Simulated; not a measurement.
## LuF₃

Computed with an electronic-structure code (plane waves, PAW, 420 eV cutoff): PBE, scalar-relativistic, no spin polarisation, Γ-centred 10×10×8 mesh, 0.05 eV Gaussian smearing. The datasets are the program's generated set soft_2.

```yaml
crystal:
  lattice:
    - [3.92595, 0.00000, 0.00000]
    - [-1.96297, 3.39997, 0.00000]
    - [0.00000, 0.00000, 4.30918]
  atoms:
    - { symbol: F, position: [0.33333, 0.66667, 0.60474] }
    - { symbol: F, position: [0.66667, 0.33333, 0.39526] }
    - { symbol: F, position: [0.00000, 0.00000, 0.00000] }
    - { symbol: Lu, position: [0.00000, 0.00000, 0.50000] }
```

The chain of runs began from a structure of the Materials Project database, expanded in volume; all values here are this work's own. Such entries can be computed or ordered models and not known phases.

Cell and atoms are those of this level's equilibrium.

The cell has space group P-3m1 (read at 0.01 Å). In it the stress is 0.03, 0.03, 0.02, 0.00, 0.00, 0.00 GPa and the largest force component 0.000 eV/Å. Each change below starts from this cell, without further relaxation. Stress is in GPa, positive in compression, in the order xx, yy, zz, yz, xz, xy; energies are counted from the cell above.

Q: One atom was moved along a Cartesian axis, and these forces appeared. Which atom, and about how far?
```tsv
atom	Fx (eV/Å)	Fy	Fz
F1	0.060	-0.005	-0.004
F2	0.060	0.005	0.004
F3	-0.124	0.000	0.000
Lu4	0.004	0.000	0.000
```

A: Atom 3 (F) is moved by 0.08 Å along x; the energy changes by 4.9 meV per cell.

Q: What happens when atom 3 (F) is moved by 0.05 Å along x?

A: The energy changes by 1.9 meV per cell, and the force on it along the shift is -0.077 eV/Å (−F/u = 1.54 eV/Å²). Stress: 0.03, 0.03, -0.04, 0.01, 0.00, 0.00.
| atom | Fx (eV/Å) | Fy | Fz |
| --- | --- | --- | --- |
| F1 | 0.037 | -0.002 | -0.002 |
| F2 | 0.037 | 0.002 | 0.002 |
| F3 | -0.077 | 0.000 | 0.000 |
| Lu4 | 0.002 | 0.000 | 0.000 |
In a harmonic crystal the energy would rise by −½F·u = ½ × 1.54 × 0.05² eV = 1.9 meV, which matches.

Q: What stress follows from an engineering strain of -1 % in zz, atoms carried along?

A: 0.35, 0.35, 3.09, 0.00, 0.00, 0.00 GPa; the energy changes by 5.6 meV per cell. The gap on the mesh goes from 6.77 eV to 6.75 eV.
```tsv
atom	Fx (eV/Å)	Fy	Fz
F1	0.000	0.000	0.014
F2	0.000	0.000	-0.014
F3	0.000	0.000	0.000
Lu4	0.000	0.000	0.000
```
The change of the stress over the strain gives a clamped-atom stiffness of about 307 GPa for this component, a secant value that lies under the elastic constant in tension and over it in compression, by several per cent for each per cent of strain.
In a harmonic crystal the energy would rise by V(½Cε² − σ₀ε), with σ₀ the stress of the unstrained cell, = 5.6 meV, which matches.

Q: What stress follows from an engineering strain of 1 % in yz, atoms carried along?

A: -0.15, 0.22, 0.02, -0.32, 0.00, 0.00 GPa; the energy changes by 0.6 meV per cell.
| atom | Fx (eV/Å) | Fy | Fz |
| --- | --- | --- | --- |
| F1 | 0.000 | -0.044 | 0.000 |
| F2 | 0.000 | 0.044 | 0.000 |
| F3 | 0.000 | 0.000 | 0.000 |
| Lu4 | 0.000 | 0.000 | 0.000 |
The change of the stress over the strain gives a clamped-atom stiffness of about 32 GPa for this component.

Q: All atoms and the cell are disturbed at random:
```xyz
4
Lattice="3.8537 0.0116 -0.0347 -1.9168 3.3810 0.0272 -0.0381 0.0125 4.3191" Properties=species:S:1:pos:R:3 pbc="T T T"
F    -0.0008    2.3034    2.5947
F     1.9008    1.0943    1.6992
F     0.0079   -0.0185   -0.0019
Lu   -0.0281    0.0321    2.1790
```
Give the energy change, the stress and the forces.

A: 51.9 meV per cell; stress 4.58, 3.82, 0.32, -1.14, 0.13, -0.13 GPa.
| atom | Fx (eV/Å) | Fy | Fz |
| --- | --- | --- | --- |
| F1 | -0.144 | -0.575 | 0.220 |
| F2 | 0.087 | 0.652 | -0.134 |
| F3 | -0.013 | 0.023 | 0.137 |
| Lu4 | 0.070 | -0.100 | -0.222 |

Q: All atoms and the cell are disturbed at random:
```
CELL_PARAMETERS angstrom
3.93797 -0.03647 -0.02684
-2.00057 3.38244 -0.00112
-0.02946 -0.01843 4.26139
ATOMIC_POSITIONS crystal
F 0.34106 0.69471 0.61410
F 0.66534 0.30395 0.39029
F 0.01089 0.00485 0.01360
Lu 0.98271 0.99649 0.48200
```
Give the energy change, the stress and the forces.

A: 277.2 meV per cell; stress 1.18, 3.31, 7.85, -2.96, 1.18, 1.18 GPa. The gap on the mesh goes from 6.77 eV to 6.60 eV.
| atom | Fx (eV/Å) | Fy | Fz |
| --- | --- | --- | --- |
| F1 | 0.291 | -1.236 | 0.054 |
| F2 | -0.741 | 1.371 | -0.228 |
| F3 | 0.020 | -0.016 | -1.540 |
| Lu4 | 0.430 | -0.119 | 1.713 |

Semilocal functionals underestimate band gaps, commonly by a third or more. No spin–orbit coupling, a notable omission for heavy elements.

Timing: 7 timed runs behind this (PBE single point; inputs of 4 atoms) needed 2.8 to 23 s of wall time each (median 16 s), on 2 threads of Intel Xeon Platinum 8488C (Sapphire Rapids). Launch command: `dft run input.yaml --threads 2 --pin off --max-ram 3072MiB --backend cpu --events-out ev --progress --plain --runs-dir out`. The hosts were shared with other jobs. The program was a development build.
